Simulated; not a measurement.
## Sr$_{2}$SnO$_{4}$: energy from the work of forces and stress

```yaml
crystal:
  lattice:
    - [-2.01850, 2.01850, 6.26500]
    - [2.01850, -2.01850, 6.26500]
    - [2.01850, 2.01850, -6.26500]
  atoms:
    - { symbol: Sr, position: [0.35300, 0.35300, 0.00000] }
    - { symbol: Sr, position: [0.64700, 0.64700, 0.00000] }
    - { symbol: Sn, position: [0.00000, 0.00000, 0.00000] }
    - { symbol: O, position: [0.15300, 0.15300, 0.00000] }
    - { symbol: O, position: [0.84700, 0.84700, 0.00000] }
    - { symbol: O, position: [0.00000, 0.50000, 0.50000] }
    - { symbol: O, position: [0.50000, 0.00000, 0.50000] }
```

These are results of DFT r2SCAN, scalar-relativistic, plane waves, PAW, not measurements.

Plane waves to 500 eV, a k mesh through Γ of 8×8×8 on the computed 7-atom cell and Gaussian smearing (0.02 eV); no spin polarisation.

At the start the stress (GPa, compression positive, xx yy zz yz xz xy) is 3.58 3.58 14.46 0.00 0.00 0.00 and the forces (eV/Å) are Sr1 (0.00, 0.00, 0.34); Sr2 (0.00, 0.00, -0.34); Sn3 (0.00, 0.00, 0.00); O4 (0.00, 0.00, 3.55); O5 (0.00, 0.00, -3.55); O6 (0.00, 0.00, 0.00); O7 (0.00, 0.00, 0.00). Each variant moves atoms by u and then strains the cell by ε, so an atom ends at (r + u)(1 + ε); shears are tensor components, each standing twice in ε. The starting volume is 102.10 Å³.

Variant 1: strain (xx yy zz yz xz xy, %) -0.02 1.78 1.18 0.00 0.00 0.00, moves (Å) Sr1 (0.000, 0.053, 0.027); Sr2 (0.000, 0.053, -0.027); Sn3 (0.000, -0.115, 0.000); O4 (0.000, 0.009, 0.033); O5 (0.000, 0.009, -0.033); O6 (0.000, 0.031, 0.000); O7 (0.000, -0.040, 0.000). There the stress is 1.41 -1.01 4.69 0.00 0.00 0.00 GPa and the forces (eV/Å) are Sr1 (0.00, -0.38, -0.09); Sr2 (0.00, -0.38, 0.09); Sn3 (0.00, 2.06, 0.00); O4 (0.00, -0.19, 1.94); O5 (0.00, -0.19, -1.94); O6 (0.00, -0.29, 0.00); O7 (0.00, -0.61, 0.00).

Variant 2: strain (xx yy zz yz xz xy, %) 2.68 2.68 -6.32 0.00 0.00 0.00, moves (Å) Sr1 (0.000, 0.000, 0.012); Sr2 (0.000, 0.000, -0.012); O4 (0.000, 0.000, 0.111); O5 (0.000, 0.000, -0.111); O6 (0.000, 0.000, -0.010); O7 (0.000, 0.000, 0.010). There the stress is 0.33 0.33 26.16 0.00 0.00 0.00 GPa and the forces (eV/Å) are Sr1 (0.00, 0.00, 0.86); Sr2 (0.00, 0.00, -0.86); Sn3 (0.00, 0.00, 0.00); O4 (0.00, 0.00, 2.11); O5 (0.00, 0.00, -2.11); O6 (0.00, 0.00, 0.04); O7 (0.00, 0.00, -0.04).

Variant 3: no strain, moves (Å) Sr1 (-0.075, 0.098, -0.085). There the stress is 3.33 3.32 15.02 0.19 -0.14 -0.14 GPa and the forces (eV/Å) are Sr1 (0.19, -0.25, 1.06); Sr2 (-0.05, 0.07, -0.67); Sn3 (-0.14, 0.18, -0.21); O4 (-0.03, 0.04, 3.49); O5 (0.06, -0.07, -3.77); O6 (-0.03, 0.00, 0.05); O7 (0.00, 0.04, 0.05).

Variant 4: strain (xx yy zz yz xz xy, %) -4.21 -4.21 4.79 0.00 0.00 0.00, moves (Å) Sr1 (0.000, 0.000, -0.008); Sr2 (0.000, 0.000, 0.008); O4 (0.000, 0.000, -0.112); O5 (0.000, 0.000, 0.112); O6 (0.000, 0.000, 0.009); O7 (0.000, 0.000, -0.009). There the stress is 17.87 17.87 20.99 0.00 0.00 0.00 GPa and the forces (eV/Å) are Sr1 (0.00, 0.00, 0.63); Sr2 (0.00, 0.00, -0.63); Sn3 (0.00, 0.00, 0.00); O4 (0.00, 0.00, 5.61); O5 (0.00, 0.00, -5.61); O6 (0.00, 0.00, -0.02); O7 (0.00, 0.00, 0.02).

Task: Estimate each change of free energy from forces and stresses by the trapezoid rule along the path (r + tu)(1 + tε), t from 0 to 1, and compare with the computed change.

Result: The derivative of the energy along the path is −F·u(1 + tε) for the atoms and −V σ(1 + tε)⁻¹ : ε for the cell, with F, σ and V taken at t (σ positive in compression; 1 eV/Å³ = 160.2 GPa). Averaging t = 0 and t = 1 gives, in meV per atom:
```json
{"variant": "1", "work on atoms": "-8.1", "work on cell": "-12.3", "sum": "-20.4", "computed": "-19.9"}
{"variant": "2", "work on atoms": "-89.8", "work on cell": "111.4", "sum": "21.6", "computed": "15.3"}
{"variant": "3", "work on atoms": "11.3", "work on cell": "0.0", "sum": "11.3", "computed": "11.4"}
{"variant": "4", "work on atoms": "151.5", "work on cell": "9.0", "sum": "160.5", "computed": "156.5"}
```

The rule is exact for a quadratic energy surface and overshoots a term ct³ by c/2, so the difference between the last two columns measures the net anharmonic part along the path (terms of opposite sign can cancel, and the finite basis adds a little): 1 to 41 % here.

Cost: 5 runs of about 6.6 core-minutes in all, on Arm Neoverse V2 (shared hosts).